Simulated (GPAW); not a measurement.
Crystal: HfS2.

```xyz
3
Lattice="3.6397 0.0000 0.0000 -1.8198 3.1520 0.0000 0.0000 0.0000 6.0556" Properties=species:S:1:pos:R:3 pbc="T T T"
Hf    0.0000    0.0000    0.0000
S     0.0000    2.1014    1.4294
S     1.8198    1.0507    4.6262
```

The cell is a database's computed one.

| Property | Result |
| --- | --- |
| Program | GPAW 26.7.0 |
| Task | relaxation of cell and atoms |
| Functional | BP86 |
| Dispersion | D3(BJ) |
| Potentials or basis | PAW data sets generated in the run's folder for this functional |
| Cutoff | 600 eV |
| Basis | pw |
| k mesh | 6 × 6 × 3 |
| Occupations | fermi-dirac, width 0.05 eV |
| Spin | no spin polarisation |

At the start: pressure -3.1 GPa; volume 23.16 Å³/atom.

**Question.** Where does the relaxation end?

**Answer.** Over 10 steps the energy falls by 60.7 meV/atom and the volume is 20.01 Å³/atom (-13.6 %); space group P-3m1 (No. 164, to 0.05 Å).

The path:
```tsv
step	energy change (eV)	largest force (eV/Å)	pressure (GPa)	volume (Å³)
1	0.0000	0.2598	-3.10	69.47
2	-0.0100	0.2953	-2.74	69.03
3	-0.0812	0.6373	2.18	63.36
4	-0.0954	0.5361	2.03	62.79
5	-0.1390	0.1466	-0.01	60.71
6	-0.1455	0.1897	-0.48	60.85
7	-0.1736	0.2724	-1.45	60.58
8	-0.1804	0.1403	-0.90	60.36
9	-0.1820	0.0171	-0.15	60.09
10	-0.1821	0.0003	-0.01	60.03
```

Final structure:
```yaml
crystal:
  lattice:
    - [3.56382, 0.00000, 0.00000]
    - [-1.78191, 3.08636, 0.00000]
    - [0.00000, 0.00000, 5.45758]
  atoms:
    - { symbol: Hf, position: [0.00000, 0.00000, 0.00000] }
    - { symbol: S, position: [0.33333, 0.66667, 0.26728] }
    - { symbol: S, position: [0.66667, 0.33333, 0.73272] }
```

Caveat: the real-space grid changes only in steps as the cell moves.

Cost: the BP86+D3(BJ) cell relaxation behind this (3 atoms in its input) took 73 s (wall time) on one thread of Intel Xeon 6975P-C (Granite Rapids). The host was shared with other jobs, which can slow a run.
